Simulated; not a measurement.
Y2Hf2O7 (C2/m) from a database structure at its r2SCAN geometry, run at 4 levels of theory. Non-magnetic throughout; all numbers are computed.

The PBE+SOC input:
```yaml
crystal:
  lattice:
    - [3.4426075695, -4.7353882723, 0.0068810195]
    - [3.4426075695, 4.7353882723, 0.0068810195]
    - [-0.9672889462, 0.0, 5.4505939409]
  atoms:
    - { symbol: "Y", position: [0.3087465474, 0.6912534526, 0.0] }
    - { symbol: "Y", position: [0.6912534526, 0.3087465474, 0.0] }
    - { symbol: Hf, position: [0.7432573553, 0.7432573553, 0.6004760163] }
    - { symbol: Hf, position: [0.2567426447, 0.2567426447, 0.3995239837] }
    - { symbol: O, position: [0.5954647369, 0.9407676465, 0.7994612716] }
    - { symbol: O, position: [0.9407676465, 0.5954647369, 0.7994612716] }
    - { symbol: O, position: [0.5586953879, 0.5586953879, 0.2710327892] }
    - { symbol: O, position: [0.0, 0.0, 0.5] }
    - { symbol: O, position: [0.4413046121, 0.4413046121, 0.7289672108] }
    - { symbol: O, position: [0.0592323535, 0.4045352631, 0.2005387284] }
    - { symbol: O, position: [0.4045352631, 0.0592323535, 0.2005387284] }
kpoints:
  mp_grid: { grid: [6, 6, 6] }
  band_path:
    path:
      - [0.0, 0.0, 0.0]
      - [-0.5, 0.5, 0.0]
      - [-0.5, 0.5, 0.5]
      - [0.0, 0.0, 0.5]
      - [-0.5, 0.0, 0.5]
      - [-0.5, 0.0, 0.0]
    npoints: 1
hamiltonian:
  xc: pbe
scf:
  occupations: { method: fixed }
  n_extra_bands: 12
magnetization:
  noncollinear: true
  spin_orbit: true
output:
  forces: true
  stress: true
  eigenvalues: true
```

Main results, then, where recorded, the levels near the gap in eV from the Fermi energy (columns number the bands from 0), one row a point of the path (Γ, Y, M, A, L₂, V₂):
```
Crystal: 11 atoms, lattice volume = 177.775 Å³
Symmetry: 4 space group operations + 4 with time reversal
Magnetic group: BNS 12.59 (UNI 66)
```
```
Basis set: ecut = 420 eV, 3489 PW (Γ)
k-points: 68 of 216
SCF converged after 12 iterations
Free energy (F): -43171.688146 eV
Fermi energy:    7.377722 eV
--- Forces (eV/Å), atoms counted from 1 ---
  atom   1  Y       0.00000      0.01508      0.00000
  atom   2  Y       0.00000    -0.01508      0.00000
  atom   3  Hf    -0.04167      0.00000    -0.03907
  atom   4  Hf      0.04167      0.00000      0.03907
  atom   5  O       0.02901      0.16962      0.09293
  atom   6  O       0.02901    -0.16962      0.09293
  atom   7  O       0.04821      0.00000    -0.15619
  atom   8  O       0.00000      0.00000      0.00000
  atom   9  O     -0.04821      0.00000      0.15619
  atom  10  O     -0.02901      0.16962    -0.09293
  atom  11  O     -0.02901    -0.16962    -0.09293
--- Stress (GPa, compression-positive) ---
        2.788946       0.000000      -0.150532
        0.000000       2.600081       0.000000
       -0.150532       0.000000       2.590968
  P = ⅓ Tr σ = 2.6600 GPa (26.600 kbar)
```
```tsv
band_110	band_111	band_112	band_113	band_114	band_115	band_116	band_117	band_118	band_119	band_120	band_121
-0.352	-0.352	-0.267	-0.267	-0.130	-0.130	4.455	4.455	5.509	5.509	5.850	5.850
-0.454	-0.454	-0.336	-0.336	-0.182	-0.182	5.215	5.215	5.918	5.918	6.245	6.245
-0.658	-0.658	-0.439	-0.439	0.000	0.000	5.434	5.434	5.823	5.823	5.981	5.981
-0.321	-0.321	-0.285	-0.285	-0.235	-0.235	5.415	5.415	5.853	5.853	6.353	6.353
-0.448	-0.448	-0.378	-0.378	-0.092	-0.092	5.644	5.644	5.796	5.796	5.809	5.809
-0.379	-0.379	-0.356	-0.356	-0.172	-0.172	5.624	5.624	5.759	5.759	5.919	5.919
```

The PBE+SOC gap is indirect, 4.45 eV (M to Γ), below the direct gap of 4.58 eV at Γ.

r2SCAN. Against the first input these blocks differ (the band path and keys that only write files left aside):
```yaml
hamiltonian:
  xc: r2scan
scf:
  occupations: { method: fixed }
  n_extra_bands: 6
```
(magnetization left out)

```
Basis set: ecut = 500 eV, 4527 PW (Γ)
k-points: 68 of 216
SCF converged after 9 iterations
Free energy (F): -43188.687095 eV
Fermi energy:    6.984385 eV
--- Forces (eV/Å), atoms counted from 1 ---
  atom   1  Y       0.00000    -0.00033      0.00000
  atom   2  Y       0.00000      0.00033      0.00000
  atom   3  Hf    -0.00055      0.00000      0.00109
  atom   4  Hf      0.00055      0.00000    -0.00109
  atom   5  O       0.00002    -0.00055    -0.00061
  atom   6  O       0.00002      0.00055    -0.00061
  atom   7  O       0.00041      0.00000    -0.00071
  atom   8  O       0.00000      0.00000      0.00000
  atom   9  O     -0.00041      0.00000      0.00071
  atom  10  O     -0.00002    -0.00055      0.00061
  atom  11  O     -0.00002      0.00055      0.00061
--- Stress (GPa, compression-positive) ---
        0.015331       0.000000      -0.001372
        0.000000       0.006315       0.000000
       -0.001374       0.000000       0.004977
  P = ⅓ Tr σ = 0.0089 GPa (0.089 kbar)
```
```tsv
band_55	band_56	band_57	band_58	band_59	band_60
-0.374	-0.263	-0.156	4.901	6.085	6.405
-0.474	-0.347	-0.201	5.753	6.511	6.811
-0.667	-0.470	0.000	5.987	6.432	6.491
-0.342	-0.315	-0.240	5.984	6.411	6.958
-0.461	-0.391	-0.096	6.229	6.345	6.364
-0.385	-0.374	-0.172	6.179	6.331	6.442
```

The r2SCAN gap is indirect, 4.90 eV (M to Γ), below the direct gap of 5.06 eV at Γ. The mean stress is close to zero (0.01 GPa).

HSE06. Against the first input these blocks differ (the band path and keys that only write files left aside):
```yaml
kpoints:
  mp_grid: { grid: [4, 4, 4] }
hamiltonian:
  xc: hse06
scf:
  occupations: { method: fixed }
  n_extra_bands: 6
```
(magnetization left out)

```
Basis set: ecut = 420 eV, 3489 PW (Γ)
k-points: 24 of 64
Exchange kernel: α = 0.2500, screened, ω = 0.2079 Å⁻¹, Wigner–Seitz truncation, v(0) = 1046.6205 eV·Å³, q-mesh 4×4×4
hybrid outer 1: dexx = +6.903e-2 eV, tail = 1.82e-3 eV
hybrid outer 2: dexx = +6.234e-6 eV, tail = 3.00e-7 eV, Δε = 8.60e-3 eV, ΔF = 8.61e-3 eV/Å
hybrid outer 3: dexx = +7.868e-9 eV, tail = 5.19e-9 eV, Δε = 1.57e-4 eV, ΔF = 2.24e-4 eV/Å
hybrid SCF converged: 3 outer / 16 inner (+3 warm-up)
Free energy (F): -43137.804561 eV
Fermi energy:    6.272285 eV
--- Forces (eV/Å), atoms counted from 1 ---
  atom   1  Y       0.00000      0.02582      0.00000
  atom   2  Y       0.00000    -0.02582      0.00000
  atom   3  Hf      0.03286      0.00000      0.06379
  atom   4  Hf    -0.03286      0.00000    -0.06379
  atom   5  O     -0.00247      0.00748      0.05804
  atom   6  O     -0.00247    -0.00748      0.05804
  atom   7  O     -0.04944      0.00000    -0.01418
  atom   8  O       0.00000      0.00000      0.00000
  atom   9  O       0.04944      0.00000      0.01418
  atom  10  O       0.00247      0.00748    -0.05804
  atom  11  O       0.00247    -0.00748    -0.05804
--- Stress (GPa, compression-positive) ---
       -0.627066       0.000000       0.125547
        0.000000      -0.061976       0.000000
        0.125547       0.000000       0.062240
  P = ⅓ Tr σ = -0.2089 GPa (-2.089 kbar)
```
```tsv
band_55	band_56	band_57	band_58	band_59	band_60
-0.366	-0.279	-0.152	5.923	7.223	7.542
-0.483	-0.357	-0.222	6.871	7.652	7.974
-0.678	-0.495	0.000	7.090	7.590	7.612
-0.359	-0.340	-0.235	7.087	7.529	8.086
-0.473	-0.378	-0.099	7.366	7.479	7.491
-0.391	-0.390	-0.177	7.292	7.458	7.565
```

The HSE06 gap is indirect, 5.92 eV (M to Γ), below the direct gap of 6.08 eV at Γ. The mean pressure at these positions is -0.2 GPa, compression counted positive. (The program warns that its thresholds are loose for a hybrid's stress.)

Problem. Another run on the same cell gave
```
Basis set: ecut = 420 eV, 3489 PW (Γ)
k-points: 24 of 64
hybrid outer 1: dexx = +8.769e-2 eV, tail = 1.96e-3 eV
hybrid outer 2: dexx = +7.918e-6 eV, tail = 5.44e-7 eV, Δε = 9.57e-3 eV, ΔF = 8.29e-3 eV/Å
hybrid outer 3: dexx = +9.232e-9 eV, tail = 6.13e-9 eV, Δε = 1.58e-4 eV, ΔF = 2.40e-4 eV/Å
hybrid SCF converged: 3 outer / 16 inner (+3 warm-up)
Free energy (F): -43133.339302 eV
Fermi energy:    5.877823 eV
--- Forces (eV/Å), atoms counted from 1 ---
  atom   1  Y       0.00000      0.02475      0.00000
  atom   2  Y       0.00000    -0.02475      0.00000
  atom   3  Hf      0.03322      0.00000      0.05888
  atom   4  Hf    -0.03322      0.00000    -0.05888
  atom   5  O     -0.00534      0.01278      0.05961
  atom   6  O     -0.00534    -0.01278      0.05961
  atom   7  O     -0.05075      0.00000    -0.01993
  atom   8  O       0.00000      0.00000      0.00000
  atom   9  O       0.05075      0.00000      0.01993
  atom  10  O       0.00534      0.01278    -0.05961
  atom  11  O       0.00534    -0.01278    -0.05961
--- Stress (GPa, compression-positive) ---
       -0.547299       0.000000       0.129745
        0.000000      -0.017851       0.000000
        0.129745       0.000000       0.101517
  P = ⅓ Tr σ = -0.1545 GPa (-1.545 kbar)
```
```tsv
band_55	band_56	band_57	band_58	band_59	band_60
-0.371	-0.284	-0.155	6.651	7.994	8.309
-0.486	-0.360	-0.220	7.634	8.420	8.748
-0.682	-0.498	0.000	7.855	8.363	8.373
-0.363	-0.339	-0.237	7.851	8.290	8.838
-0.480	-0.383	-0.098	8.133	8.246	8.261
-0.393	-0.393	-0.179	8.052	8.224	8.325
```
Which level of theory gave it?

Solution. It is PBE0, judged by the exchange loop and the size of the gap (a near hybrid could fit too), on 4×4×4; the blocks that differ from the first input, but for the band path:
```yaml
kpoints:
  mp_grid: { grid: [4, 4, 4] }
hamiltonian:
  xc: pbe0
scf:
  occupations: { method: fixed }
  n_extra_bands: 6
```
(magnetization left out)
The PBE0 gap is indirect, 6.65 eV (M to Γ), below the direct gap of 6.81 eV at Γ. The mean pressure at these positions is -0.2 GPa, compression counted positive. The stress of a hybrid is loosely converged here.

The hybrids run on coarser meshes, which limits their stresses and small splittings of levels.

Totals of different functionals, or with and without spin-orbit coupling, can't be compared.

Only the levels marked +SOC include spin-orbit coupling.

Timing: 7 timed runs behind this (inputs of 11 atoms) took 12 to 92 s of wall time each (median 22 s), on one NVIDIA H100 GPU, with 2 threads of AMD EPYC 7R13 (Zen 3). For example: r2SCAN single point, 12 s; PBE band structure, 17 s; PBE relaxation, 21 s; r2SCAN relaxation, 29 s; PBE0 single point, 78 s; HSE06 single point, 92 s. This isn't a like-for-like benchmark. The hosts were shared, and the program was a development build.
